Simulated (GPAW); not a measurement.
Runs of GPAW 26.7.0 on WC (Qusongite). The structure is hexagonal, space group P-6m2 (No. 187). The conventional cell has a = 2.907 Å, b = 2.907 Å, c = 2.837 Å, α = 90.00°, β = 90.00°, γ = 120.00°. W (site symmetry -6m2) has 6 C at 2.20 Å as nearest neighbours. Around C (site symmetry -6m2) lie 6 W at 2.20 Å. 

```csv
task,level,potentials or basis,cell,k mesh,cutoff (eV),smearing,maxiter,optimizer,fmax,max steps,exx fraction,other keys,mesh quality,gap on the mesh (eV),pressure (GPa),relaxed volume (Å³/atom)
relaxation of cell and atoms,PBEint,"PAW data sets generated in the run's folder for this functional, pw",relaxed,7 × 7 × 7,800,fermi-dirac 0.05 eV,150,BFGS,0.02 eV/Å,100,-,-,not flagged,none,0.0,10.35
hybrid scf,r2SCANh+D4,"GPAW PAW data sets (gpaw-data 1.2.1), pw",as given,3 × 3 × 3,650,fermi-dirac 0.05 eV,40,-,-,-,0.1,-,coarse,none,-,-
Fermi surface,PBE+D3,"GPAW PAW data sets (gpaw-data 1.2.1), pw",as given,5 × 5 × 5,680,marzari-vanderbilt 0.2 eV,80,-,-,-,-,"several, not listed",coarse,none,0.8,-
electron localisation function,PBE,"GPAW PAW data sets (gpaw-data 1.2.1), other valence, pw",as given,5 × 5 × 5,680,fermi-dirac 0.01 eV,150,-,-,-,-,-,coarse,none,17.4,-
single point,PBE,"GPAW PAW data sets (gpaw-data 1.2.1), pw",as given,8 × 8 × 8,650,fermi-dirac 0.05 eV,80,-,-,-,-,-,not flagged,none,(a),-
relaxation of cell and atoms,r2SCAN+D4,"GPAW PAW data sets (gpaw-data 1.2.1), pw",relaxed,7 × 7 × 7,800,fermi-dirac 0.05 eV,150,LBFGS,0.02 eV/Å,60,-,-,not flagged,none,0.1,10.35
electron localisation function,PBEsol,"PAW data sets generated in the run's folder for this functional, pw",as given,5 × 5 × 5,680,fermi-dirac 0.01 eV,150,-,-,-,-,-,coarse,none,-3.6,-
```

Alike in all rows: no spin polarisation.

Fill in the values left out.

(a) 5.4.

Caveats: some runs use coarse meshes; the cutoff is short for stress and forces, so pressures can be off by a GPa or more (some runs); pairwise dispersion overbinds metals, which lowers pressure and volume (some runs); the real-space grid changes only in steps as the cell moves (some runs); the PAW data sets were made with another functional, which shifts forces and pressure a little (some runs); exact exchange converges slowly with the k mesh, and this mesh is small (some runs); the scaled meta-GGA exchange is a class typed in the script (some runs); this smearing can pin the Fermi level at a band edge (some runs).

A k mesh can miss the band edges, and the runs leave out spin-orbit coupling on W.

A gap of «none» marks a metal or a gap under the smearing width.

The runs don't all hold the same shells in valence.

Cost: 7 timed runs behind this took 6 s to 9.4 min of wall time each (median 15 s), on one thread of various AMD EPYC, Arm Neoverse and Intel Xeon processors. Of these: PBE single point, 7 s; PBEint cell relaxation, 36 s; r2SCAN+D4 cell relaxation, 2.6 min. Each time covers all that its run computed. The hosts were shared with other jobs, which can slow a run.
